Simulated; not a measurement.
Crystal: YbP.

```
Yb P
1.0
     0.00000    2.77575    2.77575
     2.77575    0.00000    2.77575
     2.77575    2.77575    0.00000
Yb P
1 1
Direct
  0.50000 0.50000 0.50000
  0.00000 0.00000 0.00000
```

Program: an electronic-structure code. Alike in all runs: task band structure; potentials or basis built-in PAW; cell as given; cutoff (eV) 420; smearing fermi-dirac 0.05 eV.

Order these runs on this cell by their pressure, lowest first.
A. level PBEsol; spin collinear, ferromagnetic start; k mesh 8 × 8 × 8
B. level RPBE; spin collinear, ferromagnetic start; k mesh 8 × 8 × 8
C. level LDA; spin non-collinear, ferromagnetic start, SOC; k mesh 6 × 6 × 6
D. level BLYP; spin collinear, ferromagnetic start; k mesh 8 × 8 × 8

C (-4.3 GPa), A (-1.3 GPa), B (5.0 GPa), D (6.9 GPa).

Caveats: the PAW data sets come from PBE, with cores solved anew for the run's functional, which leaves a small shift of forces and pressure; the starting moments weren't kept; the thresholds are loose for stress (some runs).

Runs at the PBE level aren't shown here.

Wall-clock times with 2 atoms in the input: PBEsol band structure, 6.2 s; BLYP band structure, 6.2 s; RPBE band structure, 7.4 s; LDA band structure with spin-orbit coupling, 53 s. They ran on 2 threads of Arm Neoverse V1. Each time covers all that its run computed. The hosts were shared with other jobs. The program was a development build.
